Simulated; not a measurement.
## A series in volume scale on AlN

Free energy against uniform scaling of the volume at fixed shape and fractions; periodic cell, basis, potentials, k mesh and filling as listed. The results are calculated, by an electronic-structure code.

The cell before it is scaled or strained (space group Fm-3m, No. 225):
```
CELL_PARAMETERS angstrom
0.00000 1.96900 1.96900
1.96900 0.00000 1.96900
1.96900 1.96900 0.00000
ATOMIC_POSITIONS crystal
Al 0.00000 0.00000 0.00000
N 0.50000 0.50000 0.50000
```

Settings of every row: functional PBEsol; dispersion D3(BJ); potentials PAW; wave cutoff 500 eV; density cutoff 2000 eV; k mesh 8x8x8; k shift 0x0x0; occupations fixed; smearing width 0 eV; spin none.

| row | volume scale | V (Å³/atom) | energy above lowest point (meV/atom) |
| --- | --- | --- | --- |
| 1 | 0.88 | 6.718 | 271.5 |
| 2 | 0.92 | 7.023 | 152.5 |
| 3 | 0.96 | 7.328 | ? |
| 4 | 1 | 7.634 | 23.2 |
| 5 | 1.04 | 7.939 | 0.7 |
| 6 | 1.08 | 8.244 | 0 |
| 7 | 1.12 | 8.55 | 17.4 |

Question: what energy above lowest point should row 3 give?

Worked fit of energy above lowest point. Take u = (V_r/V)^(2/3) − 1 with V_r = 7.7865 Å³ an atom, which is twice the finite (Eulerian) strain; such expansions in the strain, on which the Birch-Murnaghan equation of state is built, carry the rest volume and the bulk modulus. The shown rows have u = 0.1034, 0.07122, 0.01327, -0.01285, -0.03735, -0.06046. Least squares give energy above lowest point = 8.98 + 852.58 × u + 16369.4 × u² − 590 × u³ meV/atom; a parabola predicts inner rows, each left out in turn, worse (root mean square 0.11 against 0.051 meV/atom). All shown rows lie on it to the printed digit. Its lowest point lies at u = -0.0260, or V = 8.1 Å³ an atom, and the curvature there gives the bulk modulus at fixed shape and fractions, B = (4/9)(1 + u)² E″(u)/V = 274 GPa. The withheld row has u = 0.04129, so the fit gives 8.98 + 852.58 × (0.04129) + 16369.4 × (0.04129)² − 590 × (0.04129)³ = 72.0 meV/atom.

The calculation gave 72 meV/atom. The fit meets it to the printed digit.

Timing: 7 timed runs behind this (inputs of 2 atoms) took 0.27 to 0.33 s of wall time each (median 0.3 s), on one thread of Arm Neoverse V2. The hosts were shared, and the program was a development build.
